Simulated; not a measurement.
Structure from Materials Project entry mp-1104 (possibly hypothetical), not relaxed further.

A run on LaMg: DFT, PBEsol, all-electron LAPW, scalar-relativistic. The input:

```yaml
crystal:
  lattice:
    - [3.97751685, 0.0, 0.0]
    - [0.0, 3.97751685, 0.0]
    - [0.0, 0.0, 3.97751685]
  atoms:
    - { symbol: La, position: [0.5, 0.5, 0.5] }
    - { symbol: Mg, position: [0.0, 0.0, 0.0] }
kpoints:
  mp_grid: { grid: [8, 8, 8] }
scf:
  occupations: { method: fermi_dirac, width: 0.08 }
hamiltonian:
  xc: pbesol
  pseudopotentials:
    kind: all_electron
    lapw: { basis_error: 0.00025, muffin_tin_radii: { Mg: 1.929, La: 1.929 } }
output:
  forces: true
  stress: true
  eigenvalues: true
```

Problem. Can this result be used?

Solution. No. The input was rejected before any iteration. The typed spheres overlap: twice 1.929 Å exceeds the shortest distance, 3.445 Å; smaller radii, or none typed, cure it. It says:
```
Error: `kind: all_electron` solves this crystal on LAPW (the input types lapw, or this build lists no dataset of some species for it), and no LAPW basis is found for it: the given muffin-tin radii of Mg and La, or the smallest supported ones, add up to 3.858 Å, and 3.445 Å are free between these atoms; give smaller radii, or leave one out; where each species has a listed dataset, leave lapw and dirac_shells out and run without spin–orbit coupling, or set another kind (and leave the keys of all_electron out)
```
 The same cell converged in the base run, which differs by not having this change: all sphere radii typed as 1.929 A.
